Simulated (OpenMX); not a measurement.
# TaRu (Cmmm) in OpenMX: a series of runs, part 2 of 2

OpenMX 3.8.5. Earlier steps stand in the parts before.

## (3) Single point, PBE

This run uses another cell than the first one, of 17.41 Å³/atom, 1.038 times its volume.

TaRu.dat reads:

```
System.CurrrentDirectory             ./
System.Name                          TaRu
DATA.PATH                            ./DFT_DATA13
level.of.stdout                      1
level.of.fileout                     0
Species.Number                       2
<Definition.of.Atomic.Species
  Ta  Ta7.0-s3p2d2f1         Ta_PBE13
  Ru  Ru7.0-s3p2d2           Ru_PBE13
Definition.of.Atomic.Species>

Atoms.Number                         2
Atoms.SpeciesAndCoordinates.Unit     FRAC
<Atoms.SpeciesAndCoordinates
    1  Ta    0.5000000000    0.5000000000    0.5000000000   6.500  6.500
    2  Ru    0.0000000000    0.0000000000    0.0000000000   7.000  7.000
Atoms.SpeciesAndCoordinates>

Atoms.UnitVectors.Unit               Ang
<Atoms.UnitVectors
     1.6971052997   -2.4024611439    0.0000000000
     1.6971052997    2.4024611439    0.0000000000
     0.0000000000    0.0000000000    4.2705859259
Atoms.UnitVectors>

scf.XcType                           GGA-PBE
scf.SpinPolarization                 off
scf.ElectronicTemperature            580.226
scf.energycutoff                     400.0
scf.maxIter                          100
scf.EigenvalueSolver                 band
scf.Kgrid                            7 7 5
scf.Mixing.Type                      rmm-diisk
scf.Init.Mixing.Weight               0.05
scf.Min.Mixing.Weight                0.001
scf.Max.Mixing.Weight                0.3
scf.Mixing.History                   25
scf.Mixing.StartPulay                8
scf.criterion                        1.0e-8
scf.stress.tensor                    on
MD.Type                              nomd
```

Potentials or basis: OpenMX 2013 PBE set, Ta7.0-s3p2d2f1, Ru7.0-s3p2d2, grid cutoff 400 Ry.

The run is started by

```bash
openmx TaRu.dat -nt 1 > TaRu.std
```

TaRu.out:

```text
Required cutoff energy (Ryd) for 3D-grids = 400.0000
      Used cutoff energy (Ryd) for 3D-grids = 368.2371, 368.2371, 378.8499
  Num. of grids of a-, b-, and c-axes = 32, 32, 50

  Num.Grid1.    32
  Num.Grid2.    32
  Num.Grid3.    50

  Cell_Volume =    235.006096850275 (Bohr^3)
  GridVol     =      0.004589962829 (Bohr^3)
  Cell vectors (bohr) of the grid cell (gtv)
    gtv_a =  0.100220749694, -0.141874789381,  0.000000000000
    gtv_b =  0.100220749694,  0.141874789381,  0.000000000000
    gtv_c =  0.000000000000,  0.000000000000,  0.161404744213
    |gtv_a| =  0.173702776405
    |gtv_b| =  0.173702776405
    |gtv_c| =  0.161404744213

***********************************************************

***********************************************************
                  SCF history at MD= 1
***********************************************************

   SCF=   1  NormRD=  1.000000000000  Uele= -27.957572092054
   SCF=   2  NormRD=  1.419627209249  Uele= -28.077862428376
   SCF=   3  NormRD=  1.334038526229  Uele= -28.104494311873
   SCF=   4  NormRD=  0.832857423979  Uele= -28.322981926383
   SCF=   5  NormRD=  0.620481478016  Uele= -28.502529681056
   SCF=   6  NormRD=  0.388688157768  Uele= -28.693168186432
   SCF=   7  NormRD=  0.370686630478  Uele= -28.753715419700
   SCF=   8  NormRD=  0.398096830697  Uele= -28.860646915627
   SCF=   9  NormRD=  0.271166555028  Uele= -28.863117265054
   SCF=  10  NormRD=  0.058454350821  Uele= -28.906428634690
   SCF=  11  NormRD=  0.006759919169  Uele= -28.899959367899
   SCF=  12  NormRD=  0.003532791590  Uele= -28.899272986347
   SCF=  13  NormRD=  0.000106485723  Uele= -28.899424875523
   SCF=  14  NormRD=  0.000012920290  Uele= -28.899427500765
   SCF=  15  NormRD=  0.000004505245  Uele= -28.899425584239
   SCF=  16  NormRD=  0.000001124056  Uele= -28.899426012718
   SCF=  17  NormRD=  0.000000146186  Uele= -28.899426084525
   SCF=  18  NormRD=  0.000000015833  Uele= -28.899426092688

***********************************************************
        Total energy (Hartree) at MD = 1
[... 169 lines left out ...]
  dxz         0    0.383165434  0.383165434   0.766330867   0.000000000
  dyz         0    0.289507791  0.289507791   0.579015581   0.000000000
   sum over m      1.662543670  1.662543670   3.325087341   0.000000000
  d3z^2-r^2   1   -0.013594505 -0.013594505  -0.027189011   0.000000000
  dx^2-y^2    1   -0.020167132 -0.020167132  -0.040334263   0.000000000
  dxy         1   -0.014720306 -0.014720306  -0.029440612   0.000000000
  dxz         1   -0.013389008 -0.013389008  -0.026778015   0.000000000
  dyz         1   -0.023870768 -0.023870768  -0.047741536   0.000000000
   sum over m     -0.085741719 -0.085741719  -0.171483438   0.000000000
   sum over m+mul  1.576801951  1.576801951   3.153603903   0.000000000
  f5z^2-3r^2  0    0.029572181  0.029572181   0.059144362   0.000000000
  f5xz^2-xr^2 0    0.014753053  0.014753053   0.029506107   0.000000000
  f5yz^2-yr^2 0    0.018287197  0.018287197   0.036574395   0.000000000
  fzx^2-zy^2  0    0.016342138  0.016342138   0.032684277   0.000000000
  fxyz        0    0.030751754  0.030751754   0.061503508   0.000000000
  fx^3-3*xy^2 0    0.011728027  0.011728027   0.023456054   0.000000000
  f3yx^2-y^3  0    0.028356589  0.028356589   0.056713177   0.000000000
   sum over m      0.149790940  0.149790940   0.299581880   0.000000000
   sum over m+mul  0.149790940  0.149790940   0.299581880   0.000000000

    2   Ru          Up spin      Down spin     Sum           Diff
            multiple
  s           0    0.286555134  0.286555134   0.573110267   0.000000000
   sum over m      0.286555134  0.286555134   0.573110267   0.000000000
  s           1    0.001674710  0.001674710   0.003349420   0.000000000
   sum over m      0.001674710  0.001674710   0.003349420   0.000000000
  s           2    0.000160093  0.000160093   0.000320186   0.000000000
   sum over m      0.000160093  0.000160093   0.000320186   0.000000000
   sum over m+mul  0.288389937  0.288389937   0.576779873   0.000000000
  px          0    0.994841495  0.994841495   1.989682990   0.000000000
  py          0    0.997156275  0.997156275   1.994312551   0.000000000
  pz          0    0.994122592  0.994122592   1.988245185   0.000000000
   sum over m      2.986120363  2.986120363   5.972240726   0.000000000
  px          1    0.097520634  0.097520634   0.195041269   0.000000000
  py          1    0.120171255  0.120171255   0.240342510   0.000000000
  pz          1    0.107338760  0.107338760   0.214677520   0.000000000
   sum over m      0.325030649  0.325030649   0.650061298   0.000000000
   sum over m+mul  3.311151012  3.311151012   6.622302024   0.000000000
  d3z^2-r^2   0    0.657868435  0.657868435   1.315736870   0.000000000
  dx^2-y^2    0    0.729076234  0.729076234   1.458152468   0.000000000
  dxy         0    0.661995550  0.661995550   1.323991100   0.000000000
  dxz         0    0.766955595  0.766955595   1.533911191   0.000000000
  dyz         0    0.668424067  0.668424067   1.336848133   0.000000000
   sum over m      3.484319881  3.484319881   6.968639762   0.000000000
  d3z^2-r^2   1   -0.006354479 -0.006354479  -0.012708958   0.000000000
  dx^2-y^2    1   -0.007072436 -0.007072436  -0.014144873   0.000000000
  dxy         1   -0.011278271 -0.011278271  -0.022556541   0.000000000
  dxz         1   -0.001858829 -0.001858829  -0.003717659   0.000000000
  dyz         1   -0.009225331 -0.009225331  -0.018450661   0.000000000
   sum over m     -0.035789346 -0.035789346  -0.071578693   0.000000000
   sum over m+mul  3.448530535  3.448530535   6.897061070   0.000000000

***********************************************************
       xyz-coordinates (Ang) and forces (Hartree/Bohr)
***********************************************************

<coordinates.forces
  2
    1    Ta     1.69711   0.00000   2.13529  -0.000000000132 -0.000000000000 -0.000000000000
    2    Ru     0.00000   0.00000   0.00000   0.000000000131  0.000000000000  0.000000000000
coordinates.forces>

***********************************************************
       Fractional coordinates of the final structure
***********************************************************

     1     Ta     0.50000000000000   0.50000000000000   0.50000000000000
     2     Ru     0.00000000000000   0.00000000000000   0.00000000000000
```

TaRu.std:

```text
*******************************************************
 Welcome to OpenMX   Ver. 3.8.5
 Copyright (C), 2002-2014, T. Ozaki
 OpenMX comes with ABSOLUTELY NO WARRANTY.
 This is free software, and you are welcome to
 redistribute it under the constitution of the GNU-GPL.
*******************************************************
[... 216 lines left out ...]
  Uzs   =       0.000000000000
  Uzo   =       0.000000000000
  Uef   =       0.000000000000
  UvdW  =       0.000000000000
  Utot  =    -139.799563464981

*******************************************************
             MD or geometry opt. at MD = 1
*******************************************************

outputting data on grids to files...

The calculation was normally finished.
```

Results:

- Free energy: -3804.1654 eV
- Pressure: -16.0 GPa
- Band gap on the k mesh: none (metal or under the smearing width)
- Mulliken charges: Ta +0.10; Ru -0.10 e

Caveat: Mulliken charges move with the basis; the basis of atomic orbitals isn't converged, which shifts pressures, moduli and gaps. The run has no spin-orbit coupling, so splittings on Ta are missing.
